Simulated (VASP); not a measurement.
# YN (Fm-3m) in VASP: a series of runs, part 3 of 3

VASP 6.6.1.

### Step 4. G0W0 quasiparticle levels, PBE

The input, POSCAR:

```
YN
1.0
    0.0000000000      2.4385000000      2.4385000000
    2.4385000000      0.0000000000      2.4385000000
    2.4385000000      2.4385000000      0.0000000000
Y N
1 1
Direct
    0.0000000000      0.0000000000      0.0000000000
    0.5000000000      0.5000000000      0.5000000000
```

The input, INCAR.step1:

```
PREC = Accurate
ENCUT = 450
EDIFF = 1E-8
ISMEAR = 0
SIGMA = 0.01
LREAL = F
LASPH = T
NELM = 60
ALGO = Normal
LWAVE = T
LCHARG = F
GGA = PE
```

The input, INCAR.step2:

```
PREC = Accurate
ENCUT = 450
EDIFF = 1E-8
ISMEAR = 0
SIGMA = 0.01
LREAL = F
LASPH = T
NELM = 1
ALGO = Exact
LWAVE = T
LCHARG = F
GGA = PE
NBANDS = 42
LOPTICS = T
ISTART = 1
```

The input, INCAR.step3:

```
PREC = Accurate
ENCUT = 450
EDIFF = 1E-8
ISMEAR = 0
SIGMA = 0.01
LREAL = F
LASPH = T
ALGO = EVGW0
LWAVE = F
LCHARG = F
GGA = PE
NELMGW = 1
NBANDS = 42
ENCUTGW = 150
NOMEGA = 12
PRECFOCK = Fast
ISTART = 1
NBANDSGW = 16
```

The input, KPOINTS:

```
regular mesh
0
Gamma
  3 3 3
```

Potentials or basis: VASP PAW PBE potentials, release 64 (Y_sv_GW, N_GW).

Launch:

```
cat potpaw_PBE.64/Y_sv_GW/POTCAR potpaw_PBE.64/N_GW/POTCAR > POTCAR
cp INCAR.step1 INCAR
mpirun -np 1 vasp_std > vasp.out
cp INCAR.step2 INCAR
mpirun -np 1 vasp_std > vasp.out
cp INCAR.step3 INCAR
mpirun -np 1 vasp_std > vasp.out
```

OUTCAR:

```text
PREC = Accurate
   ENCUT = 450
   EDIFF = 1E-8
   ISMEAR = 0
   LREAL = F
   LASPH = T
   GGA = PE
   NELMGW = 1
   ENCUTGW = 150
   PRECFOCK = Fast
   ISTART = 1

 Found      4 irreducible k-points:

 Following reciprocal coordinates:
            Coordinates               Weight
  0.000000  0.000000  0.000000      1.000000
  0.333333  0.000000  0.000000      8.000000
  0.333333  0.333333  0.000000      6.000000
 -0.333333  0.333333  0.000000     12.000000
   k-points           NKPTS =      4   k-points in BZ     NKDIM =     27   number of bands    NBANDS=     42
   number of dos      NEDOS =    301   number of ions     NIONS =      2
   total plane-waves  NPLWV =  13824
   dimension x,y,z NGX =    24 NGY =   24 NGZ =   24
   dimension x,y,z NGXF=    48 NGYF=   48 NGZF=   48
   ions per type =               1   1
   NGX,Y,Z   is equivalent  to a cutoff of  11.57, 11.57, 11.57 a.u.
   NGXF,Y,Z  is equivalent  to a cutoff of  23.14, 23.14, 23.14 a.u.
 SYSTEM =  unknown system
   PREC   = accura    normal or accurate (medium, high low for compatibility)
   ISTART =      1    job   : 0-new  1-cont  2-samecut
   ICHARG =      0    charge: 1-file 2-atom 10-const
   ISPIN  =      1    spin polarized calculation?
   LNONCOLLINEAR =      F non collinear calculations
   LSORBIT =      F    spin-orbit coupling
   LASPH  =      T    aspherical Exc in radial PAW
   ENCUT  =  450.0 eV  33.07 Ry    5.75 a.u.   5.96  5.96  5.96*2*pi/ulx,y,z
   NELM   =     60;   NELMIN=  2; NELMDL=  0     # of ELM steps
   EDIFF  = 0.1E-07   stopping-criterion for ELM
   LREAL  =      F    real-space projection
   EDIFFG = 0.1E-06   stopping-criterion for IOM
   NSW    =      0    number of steps for IOM
   IBRION =     -1    ionic relax: 0-MD 1-quasi-New 2-CG
   NFREE  =      0    steps in history (QN), initial steepest desc. (CG)
   ISIF   =      0    stress and relaxation
   ISYM   =      3    0-nonsym 1-usesym 2-fastsym
   POTIM  = 0.5000    time-step for ionic-motion
   TEBEG  =    0.0;   TEEND  =   0.0 temperature during run
   PSTRESS=    0.0 pullay stress
   NELECT =      16.0000    total number of electrons
   NUPDOWN=      -1.0000    fix difference up-down
   EMIN   =  10.00;   EMAX   =-10.00  energy-range for DOS
   EFERMI =   0.00;   METHOD = LEGACY
   ISMEAR =     0;   SIGMA  =   0.01  broadening in eV -4-tet -1-fermi 0-gaus
   EFERMI_NEDOS =   21; number of points for ismear=-14 and -15
   IALGO  =     38    algorithm
   IMIX   =      4    mixing-type and parameters
     AMIX     =   0.40;   BMIX     =  1.00
     AMIX_MAG =   1.60;   BMIX_MAG =  1.00
  volume/ion in A,a.u.               =      14.50        97.85
  Fermi-wavevector in a.u.,A,eV,Ry     =   1.342710  2.537353 24.529520  1.802869
  Thomas-Fermi vector in A             =   2.470842
   LORBIT       =      0    0 simple, 1 ext, 2 COOP (PROOUT), +10 PAW based schemes
   GGA     = PE    functional components
   LHFCALC =     T    Hartree Fock is set to
   PRECFOCK=fast      Normal, Fast or Accurate (Low or Medium for compatibility)
   ENCUT4O =  -1.0   cutoff for four orbital integrals eV
   NKREDX  =     1    reduce k-point grid by
   NKREDY  =     1    reduce k-point grid by
   NKREDZ  =     1    reduce k-point grid by
   AEXX    =    1.0000 exact exchange contribution
   HFSCREEN=    0.0000 screening length (either q_TF or 0.3 A-1)
   HFSCREENC=   0.0000 screening length for correlation (either q_TF or 0.3 A-1)
   ENCUTFOCK=  -1.0 apply spherical cutoff to Coloumb kernel
   IVDW    =     0    specifies the selected vdW correction
   LEPSILON=     F    determine dielectric tensor
   LRPA    =     F    only Hartree local field effects (RPA)
   LRPAFORCE           =     F    calculate RPA forces
   ENCUTGW             = 150.0    cutoff for response function in eV
   ENCUTGWSOFT         = 120.0    soft cutoff for Coulomb kernel in GW response function in eV
   ENCUTLF             =  -1.0    cutoff for local field effects
   NELMGW              =     1    number of iterations in solving QP/BSE equation
   NELMHF              =     1    number of iterations in the inner HF iteration
   NKREDLFX            =     1    NKREDLFY  =   1   NKREDLFZ  =   1
 non-spin polarized calculation
 Gauss-broadening in eV      SIGMA  =   0.01
  energy-cutoff  :      450.00
  volume of cell :       29.00
 maximum number of plane-waves:       634
  NGX = 14; NGY = 14; NGZ = 14
   NGX = 11   NGY = 11   NGZ = 11
 maximum number of plane-waves:       129

 QP shifts <psi_nk| G(iteration)W_0 |psi_nk>: iteration 1
 for sc-GW calculations column KS-energies equals QP-energies in previous step
 and V_xc(KS)=  KS-energies - (<T + V_ion + V_H > + <T+V_H+V_ion>^1  + <V_x>^1)

 k-point   1 :       0.0000    0.0000    0.0000
  band No.  KS-energies  QP-energies   sigma(KS)   V_xc(KS)     V^pw_x(r,r')   Z            occupation Imag(sigma)

      1     -33.1403     -32.7591     -18.6198     -19.2364     -31.8877       0.6182       2.0000       0.6654
      2     -12.7957     -13.2483     -18.8348     -18.2226     -25.4885       0.7394       2.0000       0.0889
      3     -12.7957     -13.2483     -18.8348     -18.2226     -25.4885       0.7394       2.0000       0.0889
      4     -12.7957     -13.2483     -18.8348     -18.2226     -25.4885       0.7394       2.0000       0.0889
      5      -5.0720      -5.3278     -16.2694     -15.8803     -25.0804       0.6574       2.0000       2.1288
      6       7.8537       8.2732     -15.9211     -16.5049     -20.0026       0.7186       2.0000       1.1187
[... 8 lines left out ...]
     15      18.5421      18.7360      -7.9114      -8.1455      -2.3117       0.8283       0.0000      -0.6438
     16      31.1484      33.1054     -11.6419     -14.1054      -5.5388       0.7944       0.0000      -1.2744

 k-point   2 :       0.3333    0.0000    0.0000
  band No.  KS-energies  QP-energies   sigma(KS)   V_xc(KS)     V^pw_x(r,r')   Z            occupation Imag(sigma)

      1     -33.0482     -32.6524     -18.6756     -19.3143     -31.9280       0.6196       2.0000       0.6273
      2     -13.6801     -14.1036     -18.0214     -17.4476     -25.2607       0.7379       2.0000       0.4354
      3     -12.8603     -13.3101     -18.7718     -18.1648     -25.4267       0.7410       2.0000       0.0535
      4     -12.8603     -13.3101     -18.7718     -18.1648     -25.4267       0.7410       2.0000       0.0535
      5      -3.7379      -3.9591     -17.3872     -17.0622     -25.6066       0.6807       2.0000       2.0099
      6       4.4756       4.5618     -13.3841     -13.5029     -17.6055       0.7254       2.0000       1.0425
[... 8 lines left out ...]
     15      21.7567      22.7509     -11.1249     -12.3662      -5.0945       0.8009       0.0000      -0.8815
     16      23.8627      24.8199     -10.3200     -11.4881      -4.5625       0.8194       0.0000      -0.8537

 k-point   3 :       0.3333    0.3333    0.0000
  band No.  KS-energies  QP-energies   sigma(KS)   V_xc(KS)     V^pw_x(r,r')   Z            occupation Imag(sigma)

      1     -33.0191     -32.6205     -18.6984     -19.3409     -31.9419       0.6203       2.0000       0.6203
      2     -13.5139     -13.9777     -18.1900     -17.5638     -25.2122       0.7407       2.0000       0.2896
      3     -13.0458     -13.5056     -18.6308     -18.0101     -25.3779       0.7407       2.0000       0.1318
      4     -13.0458     -13.5056     -18.6308     -18.0101     -25.3779       0.7407       2.0000       0.1318
      5      -4.3725      -4.6066     -16.9329     -16.5809     -25.4921       0.6651       2.0000       2.1109
      6       5.3481       5.4496     -14.4863     -14.6266     -18.8404       0.7232       2.0000       1.0489
[... 240 lines left out ...]
      1     -32.5948     -32.6048     -18.9325     -13.6782     -31.9419       0.6302       2.0000       0.4679
      2     -14.1982     -14.2151     -18.2708       4.0499     -25.2122       0.7468       2.0000       0.3140
      3     -13.7262     -13.7434     -18.7134       4.9642     -25.3779       0.7503       2.0000       0.1418
      4     -13.7262     -13.7434     -18.7134       4.9642     -25.3779       0.7503       2.0000       0.1418
      5      -4.6252      -4.6227     -16.8299      12.2084     -25.4921       0.6610       2.0000       2.1462
      6       5.5164       5.5202     -14.4532      19.9748     -18.8404       0.7238       2.0000       1.0893
[... 8 lines left out ...]
     15      23.5523      23.5560     -10.9027      34.4596      -5.1258       0.7996       0.0000      -0.6787
     16      25.3401      25.3410     -10.5971      35.9384      -4.5165       0.7964       0.0000      -1.0179

 k-point   4 :      -0.3333    0.3333    0.0000
  band No. old QP-enery  QP-energies   sigma(KS)   T+V_ion+V_H  V^pw_x(r,r')   Z            occupation Imag(sigma)

      1     -32.5568     -32.5668     -18.9535     -13.6191     -31.9563       0.6308       2.0000       0.4550
      2     -14.1980     -14.2148     -18.2516       4.0311     -25.2671       0.7458       2.0000       0.3694
      3     -14.1198     -14.1369     -18.3960       4.2533     -25.2020       0.7482       2.0000       0.2422
      4     -13.6690     -13.6864     -18.7604       5.0682     -25.3788       0.7517       2.0000       0.0878
      5      -4.1795      -4.1768     -17.1775      13.0021     -25.6596       0.6683       2.0000       2.1149
      6       5.1938       5.1975     -13.7603      18.9592     -17.9221       0.7280       2.0000       1.0445
[... 8 lines left out ...]
     15      22.1053      22.1104     -11.8262      33.9379      -5.7811       0.7818       0.0000      -0.9151
     16      22.1821      22.1884     -12.0999      34.2901      -6.0424       0.7715       0.0000      -0.8683
```

Wall time 87 s (1 thread of AMD EPYC, shared host); peak memory 0.14 GiB.

The run converged, but some of its settings lie outside the range that counts as converged, so its numbers aren't taken as properties of the crystal.

What came out:

```
Band gap on the k mesh, mean-field level : 0.52 eV, indirect (least direct gap 1.04 eV)
Quasiparticle gap                        : 0.76 eV
```

Caveat: the k mesh is coarse (spacing up to 0.74 Å⁻¹), so the values aren't converged; the cutoff is under 1.25 times the usual one of these potentials, so pressure, stress and relaxed cells hold a basis-set (Pulay) error; bands, screening cutoff and mesh are small and nothing is extrapolated, so the quasiparticle values aren't converged; the log holds further tables after the one-shot step; the gap given is that of the first; an odd mesh through Γ misses points on the zone boundary, where band edges often lie.

### Step 5. The reference run

An earlier run on the cell as given: functional PBE; potentials or basis VASP PAW PBE potentials, release 64 (Y_sv, N); cutoff 520 eV; k mesh 9 × 9 × 9; occupations fermi-dirac, width 0.05 eV; no spin polarisation.

* Pressure: 2.8 GPa
* Band gap on the k mesh: 0.24 eV, indirect (least direct gap 0.64 eV)
